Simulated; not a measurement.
**What a change of settings does to a run on CsAu**

Structure from Materials Project entry mp-2667 (possibly hypothetical), not relaxed further.

First run: DFT, LDA, PAW with the program's default frozen-core files, scalar-relativistic.

Command: `dft run input.yaml --threads 1 --pin off --max-ram 2048MiB --backend cpu --events-out ev --progress --plain --runs-dir out` The run took 4.2 s on 1 thread of Arm Neoverse V1, on a shared host, peak memory 0.38 GiB.

```yaml
crystal:
  lattice:
    - [4.28285436, 0.0, 0.0]
    - [0.0, 4.28285436, 0.0]
    - [0.0, 0.0, 4.28285436]
  atoms:
    - { symbol: Cs, position: [0.0, 0.0, 0.0] }
    - { symbol: Au, position: [0.5, 0.5, 0.5] }
kpoints:
  mp_grid: { grid: [7, 7, 7] }
scf:
  occupations: { method: fermi_dirac, width: 0.02 }
hamiltonian:
  xc: lda
  pseudopotentials: { kind: paw }
output:
  forces: true
  stress: true
  eigenvalues: true
  efg: { contact_densities: true }
  write_density: true
  write_potential: true
  elf: true
  volumetric_format: npy
basis:
  ecutwfc: 350
```

Result: converged; pressure -2.30 GPa; gap on the k mesh 1.62 eV (the mesh can miss the band edges); 6 SCF iterations.

Spin–orbit coupling is left out, though it moves levels of the heavy atoms by tenths of an eV or more.

A second input differs as follows:

```diff
@@ -11,4 +11,6 @@
 scf:
   occupations: { method: fermi_dirac, width: 0.02 }
+  convergence: { dr2_threshold: 1.0e-20 }
+  max_iter: 60
 hamiltonian:
   xc: lda
@@ -19,8 +21,4 @@
   eigenvalues: true
   efg: { contact_densities: true }
-  write_density: true
-  write_potential: true
-  elf: true
-  volumetric_format: npy
 basis:
   ecutwfc: 350
```

Q: Does the change harm the result?

A: Not here: the run converged; energy at zero smearing 0.0 meV/atom from the first run; pressure -2.30 GPa; gap on the k mesh 1.61 eV (the mesh can miss the band edges); 15 SCF iterations, so the odd setting did no harm in this case.
